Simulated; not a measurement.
**Band edges of GaN (P6_3mc)**

```xyz
4
Lattice="3.1831 0.0000 0.0000 -1.5916 2.7566 0.0000 0.0000 0.0000 5.1836" Properties=species:S:1:pos:R:3 pbc="T T T"
Ga    0.0000    1.8378   -0.0046
Ga    1.5916    0.9189    2.5872
N     0.0000    1.8378    1.9485
N     1.5916    0.9189    4.5402
```

Conventional cell: a = 3.183 Å, b = 3.183 Å, c = 5.184 Å, α = 90.00°, β = 90.00°, γ = 120.00°. Around Ga (atom 1) lie 4 N at 1.95 Å. N (atom 3) has 4 Ga at 1.95 Å as nearest neighbours.

Level of theory, where no other is named: r²SCAN, all-electron LAPW, scalar-relativistic. k mesh 8×8×4, fixed occupations, basis error target 1 meV/atom. The cell was relaxed by PAW under this functional.

Extrema are searched on a 12×12×6 mesh and refined by Newton steps; masses come from band slopes 0.005 Å⁻¹ away, 1/m* = (1/ħ²) d²E/dk², negative for holes (the finite step makes the lightest masses up to about 3 % heavy). k is in units of the reciprocal vectors.

Problem. Where are the band edges, and is the gap direct?

Solution. The valence maximum lies at Gamma (0.000, 0.000, 0.000) and the conduction minimum at Gamma (0.000, 0.000, 0.000), so the generalised Kohn-Sham gap of 2.369 eV is direct.

Problem. What are the electron masses at the edge?

Solution. The principal masses are 0.171, 0.19, 0.19 mₑ. One valley has a density-of-states mass (m₁m₂m₃)^(1/3) = 0.183; the direction-averaged conductivity mass 3/Σ(1/mᵢ) is 0.183 mₑ.

Problem. Several bands lie at or near the hole edge, or its surface isn't an ellipsoid. What are the masses by direction?

Solution. 

| direction | branch from the edge | its level at the point (eV from the edge) | m*/mₑ |
| --- | --- | --- | --- |
| x | 1 | 0.000 | -2.17 |
| x | 2 | 0.000 | -0.185 |
| x | 3 | -0.036 | -1.35 |
| y | 1 | 0.000 | -2.17 |
| y | 2 | 0.000 | -0.185 |
| y | 3 | -0.036 | -1.35 |
| z | 1 | 0.000 | -2.03 |
| z | 2 | 0.000 | -2.03 |
| z | 3 | -0.036 | -0.151 |
| x+y | 1 | 0.000 | -2.17 |
| x+y | 2 | 0.000 | -0.185 |
| x+y | 3 | -0.036 | -1.35 |
| x+z | 1 | 0.000 | -2.1 |
| x+z | 2 | 0.000 | -0.343 |
| x+z | 3 | -0.036 | -0.269 |
| y+z | 1 | 0.000 | -2.1 |
| y+z | 2 | 0.000 | -0.343 |
| y+z | 3 | -0.036 | -0.269 |
| x+y+z | 1 | 0.000 | -2.12 |
| x+y+z | 2 | 0.000 | -0.268 |
| x+y+z | 3 | -0.036 | -0.366 |

Problem. Along the Cartesian direction x+y+z the conduction slope is 0.2083 eV·Å one step out. What is it four steps out, and what does that say?

Solution. 0.8273 eV·Å, 3.972 times the first; a parabola would give 4, so the band is nearly parabolic here.

Problem. What electronic dielectric constant and refractive index follow from the same bands (independent particles)?

Solution. ε∞ = (5.26, 5.26, 5.41), so n ≈ √ε∞ = 2.30 (mean over directions) well under the gap and the normal reflectivity is ((n − 1)/(n + 1))² = 0.156. With the conductivity mass, a hydrogenic donor screened by ε∞ alone would bind by 13.6 eV × m*/ε∞² = 88 meV; static screening by the ions makes it shallower. Local fields, left out here, lower ε∞ by several per cent.

Problem. What gap does PAW give in the same cell?

Solution. 2.351 eV, -18 meV from the LAPW value.

Problem. Cells strained by ±0.5 % (all lengths, zz alone, equal engineering shears γ in yz, zx, xy; ions relaxed) give deformation potentials. How do the edge levels move, in eV per unit strain against the centre of the top valence set?

Solution. 

```tsv
point	k	side	bands	level (eV)	d/dlnV	d/dε_zz	d/dγ	split/ε_zz	split/γ
Gamma	0.00 0.00 0.00	valence	2	0.000	0.00	0.00	0.00*	0.00	5.20
Gamma	0.00 0.00 0.00	conduction	1	2.369	-7.00	-10.67	-0.26*	–	–
A	0.00 0.00 -0.50	conduction	2	4.794	-6.82	-5.31	-0.26	0.00	0.14
M	-0.50 0.00 0.00	valence	1	-1.031	1.26	0.13	4.67	–	–
M	-0.50 0.00 0.00	conduction	1	5.595	-3.14	2.34	10.43	–	–
M	-0.50 0.50 0.00	valence	1	-1.031	1.26	0.13	-5.19	–	–
M	-0.50 0.50 0.00	conduction	1	5.595	-3.14	2.34	-10.95	–	–
M	0.00 -0.50 0.00	valence	1	-1.031	1.26	0.13	-0.26	–	–
M	0.00 -0.50 0.00	conduction	1	5.595	-3.14	2.34	-0.26	–	–
L	-0.50 0.00 -0.50	conduction	2	4.909	-3.40	-8.32	2.28	0.00	7.97
L	-0.50 0.50 -0.50	conduction	2	4.909	-3.40	-8.32	-2.80	0.00	2.14
L	0.00 -0.50 -0.50	conduction	2	4.909	-3.40	-8.32	-0.26	0.00	5.84
```

Sets with another level within 0.15 eV are left out, since it mixes in under strain; the reference set stays in any case. Entries marked * vanish by symmetry to first order; what they show is the residue of the finite step. These cells use a basis error target of 0.5 meV/atom.

Caveats: no spin-orbit coupling on heavy atoms; semilocal gaps are low, and what follows the gap (onsets, screening, light masses) shifts with it; without spin-orbit coupling, bands that meet at the valence top are not the light and heavy holes of experiment; the frozen-core PAW files of the compared runs were fitted under PBE, their cores solved anew for this functional.

Timing: 10 timed runs behind this (inputs of 4 atoms) needed 5.1 s to 6.3 min of wall time each (median 88 s), on 2 threads of Arm Neoverse V2. For example: r2SCAN band structure, 1.8 min. Launch command: `dft run input.yaml --threads 2 --pin off --max-ram 6144MiB --backend cpu --events-out ev --progress --plain --runs-dir out`. The hosts were shared, and the program was a development build.
